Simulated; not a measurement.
## CuPd: the effect of functional

The system is CuPd.

```
CELL_PARAMETERS angstrom
1.32692 0.76610 4.13283
-1.32692 0.76610 4.13283
0.00000 -1.53220 4.13283
ATOMIC_POSITIONS crystal
Pd 0.50000 0.50000 0.50000
Cu 0.00000 0.00000 0.00000
```

The cell comes from a database or a generator and needn't be the stable form of this composition.

The cell isn't the ideal one: volume scaled by 0.94.

Alike in all runs:

- Program: an electronic-structure code
- Task: single point
- Potentials or basis: built-in PAW
- k mesh: 11 × 11 × 11
- Occupations: fermi-dirac, width 0.05 eV
- Spin: no spin polarisation

```tsv
functional	cutoff	pressure (GPa)
LDA	420 eV (not typed: the program's choice for these potentials)	1.5
PBEsol	420 eV (not typed: the program's choice for these potentials)	?
r2SCAN	500 eV (not typed: the program's choice for these potentials)	11.7
```

Task: What does the run with functional PBEsol give?

Result: Pressure 8.0 GPa.

Caveats: the PAW data sets come from PBE, with cores solved anew for the run's functional, which leaves a small shift of forces and pressure.

Runs at the PBE level aren't shown here.

Wall time of the runs with 2 atoms in the input: LDA single point, 5.6 s; PBEsol single point, 6.1 s; r2SCAN single point, 15 s. They ran on one thread of Intel Xeon at 2.3 GHz. The times give a sense of scale, and aren't a controlled comparison. The hosts were shared with other jobs. The program was a development build.
